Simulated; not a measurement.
Starting structure of a cell relaxation (symmetry kept):

```cif
data_structure
_symmetry_space_group_name_H-M 'P 1'
_symmetry_Int_Tables_number 1
_cell_length_a 4.7147
_cell_length_b 5.2855
_cell_length_c 3.0329
_cell_angle_alpha 90.000
_cell_angle_beta 90.000
_cell_angle_gamma 90.000
_cell_volume 75.58
loop_
_atom_site_label
_atom_site_type_symbol
_atom_site_fract_x
_atom_site_fract_y
_atom_site_fract_z
_atom_site_occupancy
W1 W 0.25851 0.15912 0.50000 1
W2 W 0.75851 0.34088 0.00000 1
W3 W 0.24149 0.65912 0.00000 1
W4 W 0.74149 0.84088 0.50000 1
C1 C 0.00000 0.00000 0.00000 1
C2 C 0.50000 0.50000 0.50000 1
```

Method: DFT LDA, scalar-relativistic, plane waves, PAW.

Settings: cutoff 420 eV, Γ-centred mesh 8×8×12 on the computed 6-atom cell, Gaussian smearing of 0.10 eV; no spin polarisation.

Problem. What does it relax to?

Solution. The volume goes down by 0.50 Å³/atom to 12.09 Å³/atom, and the energy falls by 22.5 meV/atom. Final structure:
```cif
data_structure
_symmetry_space_group_name_H-M 'Pnnm'
_symmetry_Int_Tables_number 58
_cell_length_a 4.6549
_cell_length_b 5.2109
_cell_length_c 2.9917
_cell_angle_alpha 90.000
_cell_angle_beta 90.000
_cell_angle_gamma 90.000
_cell_volume 72.57
loop_
_atom_site_label
_atom_site_type_symbol
_atom_site_symmetry_multiplicity
_atom_site_Wyckoff_symbol
_atom_site_fract_x
_atom_site_fract_y
_atom_site_fract_z
_atom_site_occupancy
W1 W 4 g 0.25907 0.15864 0.50000 1
C1 C 2 a 0.00000 0.00000 0.00000 1
```

Spin–orbit coupling is left out, which can shift energies with elements as heavy as these.

Cost: 1 run of about 5.9 core-minutes, on Intel Xeon Processor @ 2.70GHz (shared hosts).